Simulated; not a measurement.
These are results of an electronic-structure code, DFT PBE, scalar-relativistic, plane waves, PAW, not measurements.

Structure of BeAu:

```yaml
crystal:
  lattice:
    - [4.71173, 0.00000, 0.00000]
    - [0.00000, 4.71173, 0.00000]
    - [0.00000, 0.00000, 4.71173]
  atoms:
    - { symbol: Be, position: [0.84612, 0.84612, 0.84612] }
    - { symbol: Be, position: [0.65388, 0.15388, 0.34612] }
    - { symbol: Be, position: [0.34612, 0.65388, 0.15388] }
    - { symbol: Be, position: [0.15388, 0.34612, 0.65388] }
    - { symbol: Au, position: [0.15486, 0.15486, 0.15486] }
    - { symbol: Au, position: [0.34514, 0.84514, 0.65486] }
    - { symbol: Au, position: [0.65486, 0.34514, 0.84514] }
    - { symbol: Au, position: [0.84514, 0.65486, 0.34514] }
```

Settings: cutoff 420 eV, Γ-centred mesh 8×8×8 on the computed 8-atom cell, Gaussian smearing of 0.10 eV; no spin polarisation.

Levels along Γ–X–M–Γ–R–X | R–M–X1, in eV from the Fermi level, sorted by energy at each point. Points in fractions of the primitive reciprocal vectors: Γ (0.000 0.000 0.000), X (0.000 0.500 0.000), M (0.500 0.500 0.000), R (0.500 0.500 0.500), X1 (0.500 0.000 0.000).
```csv
point,"k (1/Å, with 2π)",band 39,band 40,band 41,band 42,band 43,band 44,band 45
Γ,0.000,-2.26,-2.26,-0.45,-0.45,-0.45,4.25,4.25
-,0.095,-2.25,-1.86,-0.75,-0.47,0.07,3.99,4.06
-,0.191,-2.23,-1.64,-0.86,-0.54,0.75,3.54,3.58
-,0.286,-2.15,-1.61,-0.77,-0.63,1.39,3.00,3.07
-,0.381,-2.02,-1.68,-0.73,-0.56,1.43,2.44,3.01
-,0.476,-1.87,-1.75,-0.77,-0.31,1.03,1.90,2.87
-,0.572,-1.79,-1.79,-0.67,-0.21,0.78,1.39,2.79
X,0.667,-1.78,-1.78,-0.41,-0.41,0.97,0.97,2.79
-,0.762,-1.90,-1.90,-0.38,-0.38,1.02,1.02,2.90
-,0.857,-2.18,-2.18,-0.27,-0.27,1.10,1.10,3.20
-,0.953,-2.51,-2.51,-0.13,-0.13,1.17,1.17,3.57
-,1.048,-2.83,-2.83,0.03,0.03,1.18,1.18,3.71
-,1.143,-3.12,-3.12,0.19,0.19,1.17,1.17,3.56
-,1.238,-3.34,-3.34,0.30,0.30,1.15,1.15,3.43
M,1.333,-3.45,-3.45,0.35,0.35,1.14,1.14,3.38
-,1.468,-3.43,-3.10,0.00,0.15,1.31,1.42,3.39
-,1.603,-3.39,-2.35,-0.58,-0.17,1.58,1.84,3.39
-,1.738,-3.32,-1.43,-1.10,-0.37,1.76,2.26,3.23
-,1.872,-3.07,-1.51,-0.82,-0.12,1.56,2.68,2.74
-,2.007,-2.64,-1.68,-0.79,0.09,0.91,2.72,3.29
-,2.142,-2.34,-1.77,-0.80,-0.32,0.21,3.65,3.86
Γ,2.276,-2.26,-2.26,-0.45,-0.45,-0.45,4.25,4.25
-,2.441,-2.38,-1.85,-0.64,-0.25,0.30,3.42,3.75
-,2.606,-2.63,-2.44,0.02,0.17,0.82,2.26,3.07
-,2.771,-2.96,-2.91,-0.27,-0.21,0.67,2.77,2.83
-,2.936,-3.20,-2.81,-1.41,-0.84,0.10,1.91,4.28
-,3.101,-3.40,-2.74,-2.21,-1.44,-0.55,0.49,5.26
-,3.266,-3.40,-3.18,-2.09,-1.79,-1.16,-0.83,6.07
R,3.431,-3.42,-3.42,-1.69,-1.69,-1.69,-1.69,6.75
-,3.566,-3.31,-3.31,-1.92,-1.92,-1.14,-1.14,6.27
-,3.701,-3.10,-3.10,-1.94,-1.94,-0.34,-0.34,5.65
-,3.835,-2.74,-2.74,-1.84,-1.84,0.61,0.61,4.91
-,3.970,-2.34,-2.34,-1.61,-1.61,1.54,1.54,3.89
-,4.105,-2.04,-2.04,-1.20,-1.20,1.93,1.93,3.16
-,4.240,-1.85,-1.85,-0.70,-0.70,1.36,1.36,2.91
X,4.374,-1.78,-1.78,-0.41,-0.41,0.97,0.97,2.79
R,4.374,-3.42,-3.42,-1.69,-1.69,-1.69,-1.69,6.75
-,4.470,-3.38,-3.38,-1.86,-1.86,-1.35,-1.35,6.42
-,4.565,-3.46,-3.46,-1.78,-1.78,-0.91,-0.91,5.97
-,4.660,-3.61,-3.61,-1.46,-1.46,-0.42,-0.42,5.45
-,4.755,-3.57,-3.57,-0.98,-0.98,0.09,0.09,4.90
-,4.851,-3.51,-3.51,-0.42,-0.42,0.58,0.58,4.38
-,4.946,-3.47,-3.47,0.11,0.11,0.98,0.98,3.69
M,5.041,-3.45,-3.45,0.35,0.35,1.14,1.14,3.38
-,5.136,-3.33,-3.33,0.10,0.10,1.37,1.37,3.42
-,5.231,-3.03,-3.03,-0.33,-0.33,1.72,1.72,3.56
-,5.327,-2.62,-2.62,-0.75,-0.75,1.97,1.97,3.79
-,5.422,-2.12,-2.12,-1.08,-1.08,2.04,2.04,3.46
-,5.517,-1.73,-1.73,-1.17,-1.17,1.81,1.81,3.01
-,5.612,-1.74,-1.74,-0.73,-0.73,1.30,1.30,2.83
X1,5.708,-1.78,-1.78,-0.41,-0.41,0.97,0.97,2.79
```

Spin-orbit coupling is left out, which matters for the bands of heavy elements.

Cost: 1 run of about 3 core-minutes, on Arm Neoverse V2 (shared hosts).